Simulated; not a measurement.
# CaCl₂: the gap under pressure

CaCl₂, Fm-3m, a = 6.624 Å. This isn't the usual stable structure of the compound. The program: PBEsol, PAW, 420 eV, Γ-centred 6×6×6 mesh on 3 atoms, Gaussian smearing 0.02 eV; no spin polarisation. Cell and atoms are relaxed at each pressure, and no other structure is tried, so the rows at high pressure may lie past a change of phase. The gap is sought over the whole zone. The pressures are the targets, met within 0.03 GPa.

```tsv
P (GPa)	gap y (eV)
-3.0	?
0.0	4.700
3.0	4.622
8.0	4.485
15.0	4.303
30.0	3.953
60.0	3.382
```

Q: Fit y = E0 + αP + βP² to the other rows and predict the missing gap.

A: Least squares on the rows shown. y = 4.7021 − 0.027980 P + 9.9660×10⁻⁵ P². So α = -28.0 meV/GPa at zero pressure. At P = -3.0 the fit asked for gives 4.787 eV. The run gave 4.768 eV, so the fit is 0.019 eV too high, 1.4 % of the span of the series, against an rms of 0.002 eV on the fitted rows. The row lies outside the fitted range. With a term in P³ added, a fit to the same known rows predicts 4.787 eV, no real gain.

The mesh isn't the same in all rows (6×6×6, 8×8×8). Semilocal functionals give gaps under the measured ones; changes of the gap mostly carry over better.

Time and hardware: 14 of the runs behind this (inputs of 3 atoms) took 2 to 6 s of wall time each (median 3.3 s), on one thread (processor not recorded). Among them: PBEsol cell relaxation, 3.5 s. The program was a development build.
